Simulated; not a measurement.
A 12-atom cell of H₄NI (P4/nmm) from a materials database at its r2SCAN+rVV10 geometry, run at 2 levels of theory. Calculated for a static, non-magnetic cell.

The PBE+SOC input:
```yaml
crystal:
  lattice:
    - [6.0658574804, 0.0, 0.0]
    - [0.0, 6.0658574804, 0.0]
    - [0.0, 0.0, 4.3179922012]
  atoms:
    - { symbol: H, position: [0.3608386301, 0.5, 0.1378377812] }
    - { symbol: H, position: [0.6391613699, 0.5, 0.1378377812] }
    - { symbol: H, position: [0.8608386301, 0.0, 0.8621622188] }
    - { symbol: H, position: [0.1391613699, 0.0, 0.8621622188] }
    - { symbol: H, position: [0.5, 0.3608386301, 0.8621622188] }
    - { symbol: H, position: [0.5, 0.6391613699, 0.8621622188] }
    - { symbol: H, position: [0.0, 0.8608386301, 0.1378377812] }
    - { symbol: H, position: [0.0, 0.1391613699, 0.1378377812] }
    - { symbol: I, position: [0.0, 0.5, 0.475076632] }
    - { symbol: I, position: [0.5, 0.0, 0.524923368] }
    - { symbol: "N", position: [0.5, 0.5, 0.0] }
    - { symbol: "N", position: [0.0, 0.0, 0.0] }
kpoints:
  mp_grid: { grid: [4, 4, 6] }
  band_path:
    path:
      - [0.0, 0.0, 0.0]
      - [0.0, 0.5, 0.0]
      - [0.5, 0.5, 0.0]
      - [0.0, 0.0, 0.5]
      - [0.0, 0.5, 0.5]
      - [0.5, 0.5, 0.5]
    npoints: 1
hamiltonian:
  xc: pbe
scf:
  occupations: { method: fixed }
  n_extra_bands: 14
magnetization:
  noncollinear: true
  spin_orbit: true
output:
  forces: true
  stress: true
  eigenvalues: true
```

Main results, then, where recorded, the levels near the gap in eV from the Fermi energy (columns number the bands from 0), one row a point of the path (Γ, X, M, Z, R, A):
```
Crystal: 12 atoms, lattice volume = 158.879 Å³
Symmetry: 16 space group operations + 16 with time reversal
Magnetic group: BNS 129.412 (UNI 1072)
```
```
Basis set: ecut = 420 eV, 3099 PW (Γ)
Bands: 66, of which v1, the nominal top of the filled ones, is band 52 counted from 1 (51 counted from 0)
k-points: 24 of 96
Free energy (F): -15932.177627 eV
Fermi energy:    2.768451 eV
--- Forces (eV/Å), atoms counted from 1 ---
  atom   1  H     -0.28262      0.00000      0.19783
  atom   2  H       0.28262      0.00000      0.19783
  atom   3  H     -0.28262      0.00000    -0.19783
  atom   4  H       0.28262      0.00000    -0.19783
  atom   5  H       0.00000    -0.28262    -0.19783
  atom   6  H       0.00000      0.28262    -0.19783
  atom   7  H       0.00000    -0.28262      0.19783
  atom   8  H       0.00000      0.28262      0.19783
  atom   9  I       0.00000      0.00000    -0.11968
  atom  10  I       0.00000      0.00000      0.11968
  atom  11  N       0.00000      0.00000      0.00000
  atom  12  N       0.00000      0.00000      0.00000
--- Stress (GPa, compression-positive) ---
        2.010873       0.000000       0.000000
        0.000000       2.010873       0.000000
        0.000000       0.000000       2.073202
  P = ⅓ Tr σ = 2.0316 GPa (20.316 kbar)
```
```tsv
band_42	band_43	band_44	band_45	band_46	band_47	band_48	band_49	band_50	band_51	band_52	band_53	band_54	band_55	band_56	band_57
-1.227	-1.227	-1.015	-1.015	-0.058	-0.058	-0.006	-0.006	0.000	0.000	3.534	3.534	4.055	4.055	5.526	5.526
-1.700	-1.700	-0.916	-0.916	-0.916	-0.916	-0.167	-0.167	-0.167	-0.167	5.077	5.077	5.077	5.077	6.251	6.251
-2.340	-2.340	-0.636	-0.636	-0.636	-0.636	-0.045	-0.045	-0.045	-0.045	5.886	5.886	5.886	5.886	7.093	7.093
-2.225	-2.225	-1.446	-1.446	-1.429	-1.429	-0.633	-0.633	-0.047	-0.047	5.841	5.841	5.937	5.937	6.066	6.066
-1.959	-1.959	-1.112	-1.112	-1.112	-1.112	-0.699	-0.699	-0.699	-0.699	5.129	5.129	5.129	5.129	6.439	6.439
-1.856	-1.856	-1.213	-1.213	-1.213	-1.213	-0.097	-0.097	-0.097	-0.097	4.242	4.242	4.242	4.242	5.654	5.654
```

With PBE+SOC the gap is 3.53 eV and direct, at Γ.

Task: In the first input these blocks are replaced (the band path and keys that only write files left aside):
```yaml
hamiltonian:
  xc: r2scan
scf:
  occupations: { method: fixed }
  n_extra_bands: 7
```
(magnetization left out)
What comes out?

Result:
```
Basis set: ecut = 500 eV, 4031 PW (Γ)
Bands: 33, of which v1, the nominal top of the filled ones, is band 26 counted from 1 (25 counted from 0)
k-points: 24 of 96
Free energy (F): -15958.991780 eV
Fermi energy:    2.311828 eV
--- Forces (eV/Å), atoms counted from 1 ---
  atom   1  H       0.03057      0.00000    -0.01978
  atom   2  H     -0.03057      0.00000    -0.01978
  atom   3  H       0.03057      0.00000      0.01978
  atom   4  H     -0.03057      0.00000      0.01978
  atom   5  H       0.00000      0.03057      0.01978
  atom   6  H       0.00000    -0.03057      0.01978
  atom   7  H       0.00000      0.03057    -0.01978
  atom   8  H       0.00000    -0.03057    -0.01978
  atom   9  I       0.00000      0.00000    -0.02051
  atom  10  I       0.00000      0.00000      0.02051
  atom  11  N       0.00000      0.00000      0.00000
  atom  12  N       0.00000      0.00000      0.00000
--- Stress (GPa, compression-positive) ---
        0.498437       0.000000       0.000000
        0.000000       0.498437       0.000000
        0.000000       0.000000       0.502453
  P = ⅓ Tr σ = 0.4998 GPa (4.998 kbar)
```
```tsv
band_21	band_22	band_23	band_24	band_25	band_26	band_27	band_28
-1.360	-0.183	-0.183	-0.175	0.000	4.236	4.632	6.127
-1.294	-0.872	-0.872	-0.149	-0.149	5.773	5.773	6.899
-2.126	-0.222	-0.222	-0.215	-0.215	6.653	6.653	7.788
-1.575	-1.575	-1.553	-0.219	-0.219	6.582	6.618	6.709
-1.598	-0.985	-0.985	-0.752	-0.752	5.753	5.753	7.078
-1.366	-1.328	-1.328	-0.039	-0.039	4.810	4.810	6.428
```
With r2SCAN the gap is 4.24 eV and direct, at Γ. The mean pressure at these positions is +0.50 GPa, compression counted positive.

Totals of different functionals, or with and without spin-orbit coupling, can't be compared.

Only the levels marked +SOC include spin-orbit coupling.

Run times: 5 timed runs behind this (inputs of 12 atoms) took 4.7 to 33 s of wall time each (median 28 s), on one NVIDIA H100 GPU, with 2 threads of AMD EPYC 7R13 (Zen 3). Of these: PBE band structure, 21 s; r2SCAN single point, 28 s; r2SCAN+rVV10 relaxation, 33 s. The times give a sense of scale, and aren't a controlled comparison. The hosts were shared, and the program was a development build.
